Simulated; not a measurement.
Crystal: TiZn3.

```
Zn Ti
1.0
     3.88083    0.00000    0.00000
     0.00000    3.88083    0.00000
     0.00000    0.00000    3.88083
Zn Ti
3 1
Direct
  0.50000 0.00000 0.50000
  0.50000 0.50000 0.00000
  0.00000 0.50000 0.50000
  0.00000 0.00000 0.00000
```

The cell comes from a database or a generator and needn't be the stable form of this composition.

```yaml
Program: an electronic-structure code
Task: relaxation of cell and atoms
Functional: revPBE
Potentials_or_basis: built-in PAW
Cutoff: "420 eV (not typed: the program's choice for these potentials)"
k_mesh: 7 × 7 × 7
Occupations: fermi-dirac, width 0.05 eV
Spin: no spin polarisation
```

At the start: volume 14.61 Å³/atom.

Task: How do energy, volume and symmetry change on relaxing?

Result: It ends after 4 steps and the volume is 15.46 Å³/atom (+5.8 %); space group Pm-3m (No. 221, to 0.05 Å).

Step by step:
| step | energy change (eV) | largest force (eV/Å) | volume (Å³) |
| --- | --- | --- | --- |
| 1 | 0.0000 | 0.0000 | 58.45 |
| 2 | -0.0577 | 0.0000 | 61.70 |
| 3 | -0.0577 | 0.0000 | 61.84 |
| 4 | -0.0599 | 0.0000 | 61.84 |

Final structure:
```
CELL_PARAMETERS angstrom
3.95441 0.00000 0.00000
0.00000 3.95441 0.00000
0.00000 0.00000 3.95441
ATOMIC_POSITIONS crystal
Zn 0.50000 0.00000 0.50000
Zn 0.50000 0.50000 0.00000
Zn 0.00000 0.50000 0.50000
Ti 0.00000 0.00000 0.00000
```

Caveat: the plane-wave basis is chosen anew once the cell has moved, so the energies of steps on either side of that aren't comparable; the PAW data sets come from PBE, with cores solved anew for the run's functional, which leaves a small shift of forces and pressure.

Run time: the revPBE cell relaxation behind this (4 atoms in its input) took 4.8 s on 2 threads of Arm Neoverse V2, with a peak memory of 0.37 GiB. The command was `dft run input.yaml --threads 2 --pin off --max-ram 5632MiB --backend cpu --events-out ev --progress --plain --runs-dir out`. The host was shared, so the time is rough. The program was a development build.
